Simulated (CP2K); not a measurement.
Crystal: SiRh.

```
Rh Si
1.0
     2.98301    0.00000    0.00000
     0.00000    2.98301    0.00000
     0.00000    0.00000    2.98301
Rh Si
1 1
Cartesian
  0.0000 0.0000 0.0000
  1.4915 1.4915 1.4915
```

The cell comes from a database or a generator and needn't be the stable form of this composition.

Base run:

```yaml
Program: CP2K 2026.2
Functional: RPBE
Potentials_or_basis: POTENTIAL_UZH Rh GTH-PBE-q17, Si GTH-PBE-q4; TZVP-MOLOPT-PBE-GTH basis
Density_cutoff: 6123 eV
k_mesh: 9 × 9 × 9
Occupations: gaussian, width 0.02 eV
Spin: no spin polarisation
```

Its results: band gap on the k mesh none (metal or under the smearing width); pressure 2.2 GPa.

**Question.** The run is repeated on the same cell with these changes: functional from RPBE to PBEsol. What comes out?

**Answer.** Band gap on the k mesh none (metal or under the smearing width); pressure -5.3 GPa.

PBEsol binds more tightly than RPBE, so the same cell stands under less pressure.

Caveats: the potentials were made for another functional, which shifts forces and pressure; the basis of atomic orbitals isn't converged, which shifts pressures, moduli and gaps.

Wall time of the runs with 2 atoms in the input: RPBE single point, 1.8 min; PBEsol single point, 2.6 min. They ran on one thread of Intel Xeon at 2.7 GHz. Launch command: `OMP_NUM_THREADS=1 cp2k.psmp -i sirh_scf.inp -o sirh_scf.out`. The times give a sense of scale, and aren't a controlled comparison. The hosts were shared, so the times are rough.
